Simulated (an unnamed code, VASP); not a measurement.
## AgI: VASP beside the unnamed code

Contents of INCAR:

```
SYSTEM = AgI
  PREC = Accurate
  ENCUT = 520
  EDIFF = 1E-7
  ISMEAR = -1
  SIGMA = 0.05
  LREAL = .FALSE.
  LASPH = .TRUE.
  NELM = 100
  ALGO = Normal
  ISIF = 2
  LWAVE = .FALSE.
  LCHARG = .FALSE.
  GGA = PE
  NBANDS = 26
```

Contents of KPOINTS:

```
regular mesh
0
G
  6 6 4
  0 0 0
```

File POSCAR:

```
AgI
1.0
    4.5010004323      0.0000000000      0.0000000000
    0.0000000000      4.5010004323      0.0000000000
    0.0000000000      0.0000000000      6.6894116614
I Ag
2 2
Direct
    0.5000000000      0.0000000000      0.2791832400
    0.0000000000      0.5000000000      0.7208167600
    0.5000000000      0.5000000000      0.0000000000
    0.0000000000      0.0000000000      0.0000000000
```

Contents of input.yaml:

```yaml
crystal:
  lattice:
    - [4.5010004323, 0.0, 0.0]
    - [0.0, 4.5010004323, 0.0]
    - [0.0, 0.0, 6.6894116614]
  atoms:
    - { symbol: I, position: [0.5, 0.0, 0.27918324] }
    - { symbol: I, position: [0.0, 0.5, 0.72081676] }
    - { symbol: Ag, position: [0.5, 0.5, 0.0] }
    - { symbol: Ag, position: [0.0, 0.0, 0.0] }
hamiltonian:
  xc: pbe
  pseudopotentials: { kind: paw }
kpoints:
  mp_grid: { grid: [6, 6, 4] }
scf:
  occupations: { method: fermi_dirac, width: 0.05 }
output:
  forces: true
  stress: true
  eigenvalues: true
```

Change from the starting cell: volume scaled by 1.02.

Alike in both runs: task single point; functional PBE; k mesh 6 × 6 × 4; occupations fermi-dirac, width 0.05 eV; no spin polarisation.

|  | VASP | unnamed code |
| --- | --- | --- |
| version | VASP 6.6.1 | unnamed code |
| potentials or method | VASP PAW PBE potentials, release 64 (I, Ag) | unnamed-code PAW |
| plane-wave cutoff (eV) | 520 | 420 |
| valence electrons in the cell | 36 | 72 |

The unnamed code gave:

| Quantity | Value |
| --- | --- |
| gap on the k mesh at the Fermi level (eV) | 1.49 |
| least direct gap on the mesh (eV) | 1.49 |
| pressure (GPa) | 0.0 |
| largest component of the traceless stress (GPa) | 0.08 |
| rms of the force components (eV/Å) | 0.053 |

Task: Estimate VASP's values.

Result: gap on the k mesh at the Fermi level (eV): 1.48; least direct gap on the mesh (eV): 1.48; pressure (GPa): 0.0; largest component of the traceless stress (GPa): 0.08; rms of the force components (eV/Å): 0.057.

Atom by atom the forces differ by 0.003 eV/Å (rms over components). The two sets of potentials don't hold the same shells in valence.

Caveats: spin-orbit coupling is left out, which moves the levels of the heavy elements; this functional lacks dispersion, which binds the layers, so the pressure and a relaxed spacing across them are unreliable.

How long it took:

- unnamed code: 4.1 s of wall time on 2 threads of an Intel Xeon at 2.7 GHz, started by `dft run input.yaml --threads 2 --pin off --max-ram 5120MiB --backend cpu --events-out ev --progress --plain --runs-dir out`.

Each time is that of a single run on a shared host, so it is rough. A run may also have computed things that aren't shown. The unnamed code was a development build.
